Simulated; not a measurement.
**NbN: from pressures at one cell to lattice constants**

```
CELL_PARAMETERS angstrom
2.94000 0.00000 0.00000
-1.47000 2.54611 0.00000
0.00000 0.00000 2.79000
ATOMIC_POSITIONS crystal
Nb 0.00000 0.00000 0.50000
N 0.66667 0.33333 0.00000
```

The cell comes from COD entry 1539262, which wasn't checked; take it as a given geometry.

All-electron LAPW, scalar-relativistic.

Numerical set-up: a Γ-centred 16×16×15 k mesh, Fermi–Dirac smearing of 0.05 eV, basis error target 0.25 meV/atom, no spin polarisation.

With PBE, a Birch–Murnaghan fit over five volumes gives V0 = 10.97 Å³/atom, B0 = 312.7 GPa and B0′ = 4.23. At the listed cell (10.44 Å³/atom) the functionals give these pressures:

| functional | P (GPa) |
| --- | --- |
| PBE | 17.27 |
| LDA | 2.23 |
| PBEsol | 8.06 |
| r²SCAN | 15.16 |

Problem. Taking the stiffness at this cell, B = B0 + B0′P = 385.8 GPa, to hold for all functionals, estimate each one's zero-pressure volume for this shape.

Solution. Murnaghan's form from the cell, V0 = V (1 − B0′P/B)^(−1/B0′), gives LDA 10.50, PBEsol 10.67, r²SCAN 10.90 Å³/atom, against 10.97 for PBE; in length, LDA -1.5 %, PBEsol -0.9 %, r²SCAN -0.2 % from PBE. Each functional's own stiffness differs, by 20 to 30 % at times, and the shifts of volume are uncertain by as much.

Problem. A second LDA run at V/V(cell) = 0.96 gives 18.34 GPa. Use both LDA points to improve its estimate.

Solution. The mean modulus over that step is −ΔP/Δln V = 395 GPa. A Murnaghan curve with the same B0′ through both points has B0 = 352 GPa and V0 = 10.51 Å³/atom, which confirms the first estimate of 10.50.

Run times: 9 timed runs behind this (inputs of 2 atoms) needed 34 to 85 s of wall time each (median 75 s), on one thread (processor not recorded). The program was a development build.
